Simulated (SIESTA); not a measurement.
**LuN under changes of volume**

One of the cells (13.803 Å³/atom); the others are scaled copies at fixed shape and fractional positions:

```
Lu N
1.0
     0.00000    2.39878    2.39878
     2.39878    0.00000    2.39878
     2.39878    2.39878    0.00000
Lu N
1 1
Cartesian
  0.0000 0.0000 0.0000
  2.3988 2.3988 2.3988
```

* Program: SIESTA 5.4.2
* Functional: PBEsol
* Potentials or basis: PseudoDojo 0.4 standard (PBEsol files)
* Basis: DZP (energy shift 0.003 Ry; two zetas on semicore shells)
* Grid cutoff: 800 Ry
* Energy shift: 0.003 Ry
* k mesh: 10 × 10 × 10
* Occupations: fermi-dirac, width 0.05 eV
* Spin: no spin polarisation

```tsv
volume (Å³/atom)	energy over the lowest point (meV/atom)	pressure (GPa)
12.720	3.37	4.1
12.991	0.00	-0.1
13.262	3.23	-3.7
13.803	27.03	-10.1
14.074	?	?
14.344	70.57	-15.4
```

**Question.** What does the run at 14.074 Å³/atom give?

**Answer.** Energy over the lowest point 46.63 meV/atom; pressure -13.0 GPa.

Worked out: A Birch-Murnaghan fit of order 3 (a polynomial in V^(-2/3)) to the other rows has its minimum at 12.99 Å³/atom with B0 = V·E''(V) = 187 GPa and B' = 3.6. It gives 46.60 meV/atom at 14.074 Å³/atom, against the run's 46.63, and -dE/dV = -12.9 GPa, against -13.0.

Energies are extrapolated to zero smearing.

Caveats: the basis of atomic orbitals isn't converged, which shifts pressures, moduli and gaps.

Run times: 6 timed runs behind this (PBEsol single point; inputs of 2 atoms) took 3.2 to 5.4 min of wall time each (median 3.5 min), on one thread of AMD EPYC 7R43 (Zen 3). Launch command of the longest: `siesta < LuN.fdf > LuN.out 2>&1`. The hosts were shared, so the times are rough.
